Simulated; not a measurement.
Which way does KBr + CsI ⇌ KI + CsBr run?

Plane-wave DFT with scalar-relativistic PAW potentials, cutoff 420 eV, Γ-centred meshes chosen by cell and gap, Gaussian smearing with energies taken to zero width. Every cell was relaxed (cell and atoms) in a run of its own, within the symmetry of its start. Functional: PBE.

Total energies hold large constants for each element; a whole number of eV per atom of each element is taken off below, which cancels in a balanced reaction.

| compound | lowest structure computed | structures tried | V (Å³/atom) | gap on mesh (eV) | E (eV per formula unit, common shift removed) |
| --- | --- | --- | --- | --- | --- |
| KBr | Fm-3m | 2 | 37.59 | 4.32 | -3.5040 |
| CsI | Fm-3m | 5 | 60.58 | 3.87 | -2.8170 |
| KI | Fm-3m | 6 | 46.23 | 3.86 | -2.6977 |
| CsBr | Fm-3m | 4 | 50.01 | 4.29 | -3.5624 |

Q: Work out the reaction energy at 0 K.

A: ΔE = E(KI) + E(CsBr) − E(KBr) − E(CsI) = 0.061 eV, or 5.9 kJ per mole of reaction (15.2 meV/atom). The left side is lower: K takes Br and Cs takes I. The smaller cation ends with the smaller anion, the pairing that gives the greater sum of ionic lattice energies, which go as 1/(r₊ + r₋). All four are computed as solids; where they are solids at ordinary conditions entropy changes little. A lower structure that wasn't tried would shift the value, and mixed crystals may lie lower than either side. This functional puts CsI lowest in Fm-3m, which isn't its usual phase at room temperature. This functional puts CsBr lowest in Fm-3m, which isn't its usual phase at room temperature.

Spin-orbit coupling is left out, which matters for the bands of heavy elements.

Timing: 4 timed runs behind this (PBE cell relaxation; inputs of 2 atoms) took 2.3 to 7.7 s of wall time each, on 1 to 8 threads of Intel Xeon 6975P-C (Granite Rapids) or Intel Xeon at 2.7 GHz (where recorded). Some hosts were shared with other jobs. The program was a development build.
